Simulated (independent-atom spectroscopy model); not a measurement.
# Data sheet for CdAs₂ from an independent-atom model

Density 5.705 g/cm³ (from a DFT-relaxed cell); formula mass 262 g/mol; mass fractions Cd 42.9 %, As 57.1 %.

**X-ray fluorescence.** Calculated with the Sherman equation for a thick sample under monochromatic light: primary fluorescence only, ideal detector. Only a fixed set of main lines is modelled (Kα, Kβ; from Sc Lℓ, Lη, Lα, Lβ1-4,6,15, Lγ1-3; from Gd Mα and Mβ, which are rough), and Siegbahn partners within 80 eV are merged at their weighted mean. Lines under 1 keV or 0.3 % are left out.

Conditions: 40 keV photons, incidence 30°, take-off 60° from the surface.

| energy (keV) | assignment | relative intensity | depth (μm) |
| --- | --- | --- | --- |
| 3.133 | Cd Lα1,2 | 0.46 | 2.0 |
| 10.532 | As Kα1,2 | 27.9 | 18 |
| 11.724 | As Kβ1,3 | 5.1 | 22 |
| 22.984 | Cd Kα2 | 52.5 | 35 |
| 23.174 | Cd Kα1 | 100.0 | 35 |
| 26.083 | Cd Kβ1,3 | 32.3 | 42 |
| 26.644 | Cd Kβ2 | 5.9 | 43 |

The depth is the 1/e sampling depth of each line in this geometry.

**X-ray optical constants.** Computed refractive index n = 1 − δ + iβ (Henke tables, independent atoms, no near-edge structure). The attenuation length counts photoabsorption alone, and no critical angle is given where β exceeds 0.3 δ.

```csv
hν (eV),δ,β,attenuation length (μm),critical angle (°)
91.84,2.722e-02,3.092e-02,0.0347,–
277,6.112e-03,3.759e-03,0.0948,–
392.4,3.181e-03,1.550e-03,0.162,–
676.8,1.464e-03,7.587e-04,0.192,–
3260,8.890e-05,1.132e-05,2.67,0.764
5950,2.875e-05,2.906e-06,5.71,0.434
6403.8,2.484e-05,2.218e-06,6.95,0.404
8170,1.518e-05,8.992e-07,13.4,0.316
17479.3,3.350e-06,1.595e-07,35.4,0.148
22162.9,2.081e-06,6.547e-08,68.0,0.117
27600,1.329e-06,6.313e-08,56.6,0.0934
```

The total electron density is 1.49 per Å³.

**Photoelectron survey.** Simulated without chemical shifts from Dirac-Slater cross sections, dipole angular factors and TPP-2M paths; analyser transmission is flat. The TPP-2M gap parameter is set to 0, which shortens the paths if the solid is an insulator. At this photon energy non-dipole terms are ignored and TPP-2M is extrapolated. Listed are full shells bound by more than 14 eV, with kinetic energy above 150 eV and area above 1 % of the strongest (a doublet is listed only if both partners pass the cuts on binding and kinetic energy, and then whole if its stronger partner passes 1 %); Auger lines and the 2s levels of N, O and F are left out, and shallow levels are bands in real solids.

Conditions: photon energy 9251.7 eV, 54.7° between source and analyser.

```csv
binding energy (eV),assignment,relative intensity
63.9,Cd 4p,6.2
109.8,Cd 4s,4.0
141.2,As 3p3/2,6.9
146.2,As 3p1/2,3.8
204.7,As 3s,11.9
405.2,Cd 3d5/2,4.5
411.9,Cd 3d3/2,3.3
618.4,Cd 3p3/2,22.2
652.6,Cd 3p1/2,12.8
772.0,Cd 3s,19.3
1323.6,As 2p3/2,44.5
1359.1,As 2p1/2,24.6
1527.0,As 2s,67.5
3538.0,Cd 2p3/2,100.0
3727.0,Cd 2p1/2,56.6
4018.0,Cd 2s,65.8
```

**Electron-excited X-ray lines.** Calculated thin-foil intensities (RBEB ionisation, xraylib yields and rates) for an ideal detector. Only a fixed set of main lines is modelled (Kα, Kβ; from Sc Lℓ, Lη, Lα, Lβ1-4,6,15, Lγ1-3; from Gd Mα and Mβ, which are rough), and Siegbahn partners within 80 eV are merged at their weighted mean. Lines under 0.5 % are left out.

Conditions: 200 keV beam, spectrum up to 10 keV.

Peaks as energy (keV) (assignment, relative intensity): 1.120 (As Lℓ, 4.7), 1.155 (As Lη, 1.8), 1.282 (As Lα1,2, 100.0), 1.317 (As Lβ1, 42.3), 1.384 (As Lβ3,4, 5.9), 2.767 (Cd Lℓ, 1.9), 2.957 (Cd Lη, 0.59), 3.133 (Cd Lα1,2, 52.0), 3.317 (Cd Lβ1, 20.1), 3.389 (Cd Lβ3,4, 5.1), 3.528 (Cd Lβ2,15, 5.2), 3.718 (Cd Lγ1, 2.1), 3.951 (Cd Lγ2,3, 0.94).
